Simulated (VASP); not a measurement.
A run of VASP 6.6.1 is set up as follows.

The input INCAR:

```
PREC     = Accurate       # precision mode
ENCUT    = 520            # plane-wave cutoff, eV
EDIFF    = 1E-6           # SCF threshold, eV
ISMEAR   = 0              # smearing method
SIGMA    = 0.02           # smearing width, eV
LREAL    = F              # projectors in reciprocal space
LASPH    = T              # aspherical terms in the spheres
NELM     = 100            # most SCF steps
ALGO     = Fast           # electronic algorithm
ISIF     = 2              # what is computed and relaxed
LWAVE    = F              # write WAVECAR
LCHARG   = F              # write CHGCAR
GGA      = PE             # functional
NBANDS   = 16             # bands
```

Contents of KPOINTS:

```
Automatic mesh
0
Gamma
  6 6 6
```

Contents of POSCAR:

```
H3ClO
1.0
    2.3878462789      1.3786236919      3.5990416441
   -2.3878462789      1.3786236919      3.5990416441
    0.0000000000     -2.7572473838      3.5990416441
H Cl O
3 1 1
Direct
    0.6472942496      0.2969270598      0.2969270598
    0.2969270598      0.6472942496      0.2969270598
    0.2969270598      0.2969270598      0.6472942496
    0.0162940745      0.0162940745      0.0162940745
    0.4465575562      0.4465575562      0.4465575562
```

Potentials or basis: VASP PAW PBE potentials, release 64 (H, Cl, O).

Command:

```console
$ cat potpaw_PBE.64/H/POTCAR potpaw_PBE.64/Cl/POTCAR potpaw_PBE.64/O/POTCAR > POTCAR
$ mpirun -np 1 vasp_std > vasp.out
```

Task: What does it give for the pressure?

Result: -0.1 GPa.

Task: Estimate the largest force.

Result: 0.063 eV/Å.

Stress tensor (GPa, compression positive):
```
-0.02  0.00  0.00
 0.00 -0.02  0.00
 0.00  0.00 -0.15
```

The PBE single point behind this (5 atoms in its input) needed 16 s of wall time on one MPI rank of Intel Xeon Platinum 8559C (Emerald Rapids). The host was shared with other jobs.
